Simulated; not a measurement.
Input file:

```yaml
crystal:
  lattice:
    - [3.5531937693, 0.0, 0.0]
    - [0.0, 3.5531937693, 0.0]
    - [0.0, 0.0, 5.0786644644]
  atoms:
    - { symbol: Na, position: [0.5, 0.5, 0.5] }
    - { symbol: Bi, position: [0.0, 0.0, 0.0] }
basis:
  ecutwfc: 420
kpoints:
  mp_grid: { grid: [12, 12, 10] }
hamiltonian:
  xc: pbesol
scf:
  occupations: { method: gaussian, width: 0.1 }
output:
  forces: true
  stress: true
  eigenvalues: true
  populations: true
```

Launched with
```bash
dft run input.yaml --threads 1 --pin off --max-ram 1331MiB --backend cpu --events-out ev --progress --plain --runs-dir out
```

Theory: DFT PBEsol, scalar-relativistic, plane waves, PAW.

Abridged output:

```
Pseudopotentials: kind: paw
Pseudopotential: Na, paw, valence charge 9, recommended cutoff 420 eV (normal)
Pseudopotential: Bi, paw, valence charge 15, recommended cutoff 420 eV (normal)
Functional definition: PBEsol
Crystal: 2 atoms, lattice volume = 64.119 Å³
Basis set: ecut = 420 eV, 1245 PW (Γ), exchange–correlation on 48×48×72 points (8 copies of the dense FFT grid, shifted against one another)
Bands: 16, of which v1, the nominal top of the filled ones, is band 12 counted from 1 (11 counted from 0)
Symmetry: 16 space group operations
Space group: P4/mmm (ITA 123), of the structure as read, at distance tolerance 4.0e-5 Å
k-points: 168 of 1440
Initial density: superposition of atomic densities (neutral atoms: chi_scale 0, normalization atom), corrected by the library's trained network
Initial wavefunctions: pseudopotential atomic-orbital guess
Functional: x = pbesol(κ = 0.804, μ = 0.12345679), c = pbesol(β = 0.046)
SCF iter   1: F=—  HF=-13718.409918 eV  |F-HF|=—  |Δ(HF+E_count)|=         —  Δρ=2.44e-3  dr2=6.92e-3  ethr=1.77e-3  ⟨swp⟩=5.4  Hψ=12802  notcnv=0
SCF iter   2: F=—  HF=-13718.407086 eV  |F-HF|=—  |Δ(HF+E_count)|=   2.83e-3  Δρ=1.48e-3  dr2=3.58e-3  ethr=2.88e-5  ⟨swp⟩=1.9  Hψ=5250  notcnv=0
SCF iter   3: F=—  HF=-13718.406078 eV  |F-HF|=—  |Δ(HF+E_count)|=   1.01e-3  Δρ=6.06e-4  dr2=5.27e-4  ethr=1.49e-5  ⟨swp⟩=2.4  Hψ=3509  notcnv=0
SCF iter   4: F=—  HF=-13718.405939 eV  |F-HF|=—  |Δ(HF+E_count)|=   1.38e-4  Δρ=2.79e-4  dr2=1.33e-4  ethr=2.20e-6  ⟨swp⟩=1.9  Hψ=3578  notcnv=0
SCF iter   5: F=—  HF=-13718.405911 eV  |F-HF|=—  |Δ(HF+E_count)|=   2.86e-5  Δρ=9.20e-5  dr2=1.41e-5  ethr=5.54e-7  ⟨swp⟩=1.5  Hψ=2811  notcnv=0
SCF iter   6: F=—  HF=-13718.405859 eV  |F-HF|=—  |Δ(HF+E_count)|=   5.15e-5  Δρ=2.32e-5  dr2=6.25e-7  ethr=5.88e-8  ⟨swp⟩=2.0  Hψ=2982  notcnv=0
SCF iter   7: F=-13718.405859 eV  HF=-13718.405859 eV  |F-HF|=6.17e-8  |Δ(HF+E_count)|=   3.50e-8  Δρ=1.03e-5  dr2=8.32e-8  ethr=4.17e-10  ⟨swp⟩=6.6  Hψ=12776  notcnv=0
SCF 1 converged in 7 iterations: F = -13718.405859 eV  dr2 = 8.32e-8
SCF converged after 7 iterations
Free energy (F): -13718.405859 eV
Harris-Foulkes:  -13718.405859 eV  (|F-HF|=6.17e-8)
Internal energy: -13718.401214 eV  (E = F + TS)
E sigma→0 (E₀):  -13718.403537 eV
Entropy (-TS):   -0.004645 eV (-2.323 meV/atom)
Fermi energy:    6.175426 eV
--- Per-component energies (eV) ---
  E_band       = -352.007781
  E_kinetic    = 422.104983
  E_local      = -2916.247456  (includes V_loc(G=0)·N_el)
  E_nonlocal   = 676.768965
  E_hartree    = 992.074402
  E_xc         = -187.401110
  E_vxc        = -192.197155  (∫ρ·V_xc dr)
  E_paw        = -10763.178492  (= ΣΔE_a)
  E_vpaw       = -326.578840  (= ΣTr[D̂ρ^β])
  E_aug_tail   = -0.000485  (compensation charges beyond the density's cutoff)
  E_ewald      = -1942.666466
  E_core_change = 0.144446  (= ΣΔE_core)
  E_smearing   = -0.004645  (= −TS)
--- Forces (eV/Å), atoms counted from 1 ---
  atom   1  Na     0.00000000     0.00000000     0.00000000
  atom   2  Bi     0.00000000     0.00000000     0.00000000
--- Stress (GPa, compression-positive) ---
       -3.929577       0.000000       0.000000
        0.000000      -3.929577       0.000000
        0.000000       0.000000      -2.632409
  P = ⅓ Tr σ = -3.4972 GPa (-34.972 kbar)
--- Band table (eV; the first three rows and the last of 168) ---
  k-point 0: bands = ["-45.9775", "-18.0514", "-18.0514", "-18.0482", "-16.2897", "-16.1623", "-16.1226", "-16.1004", "-16.1004", "-5.1761", "4.5060", "6.5879", "8.7886", "8.7886", "11.9126", "12.7217"]
  k-point 1: bands = ["-45.9775", "-18.0514", "-18.0514", "-18.0484", "-16.2897", "-16.1623", "-16.1224", "-16.1004", "-16.1004", "-5.1642", "4.1459", "7.0987", "8.8016", "8.8016", "11.9465", "12.7705"]
  k-point 2: bands = ["-45.9775", "-18.0515", "-18.0515", "-18.0487", "-16.2897", "-16.1623", "-16.1218", "-16.1004", "-16.1004", "-5.1327", "3.5313", "8.1628", "8.8363", "8.8363", "12.0393", "12.9162"]
  k-point 167: bands = ["-45.9749", "-18.0803", "-18.0803", "-18.0425", "-16.2372", "-16.1350", "-16.1350", "-16.1000", "-16.0503", "-2.7274", "4.2030", "4.2030", "6.1241", "9.3154", "9.6844", "9.6844"]
--- Löwdin populations: 2 sites ---
  site symbol q [e]
     0     Na      8.4112
     1     Bi     15.5292
  spilling = 0.002481 (of n_electrons = 24.000000)
```

The run converged.

Spin–orbit coupling is left out, which can shift energies with elements as heavy as these.

Timing: the PBEsol single point behind this (2 atoms in its input) took 19 s on one thread (processor not recorded). The program was a development build.
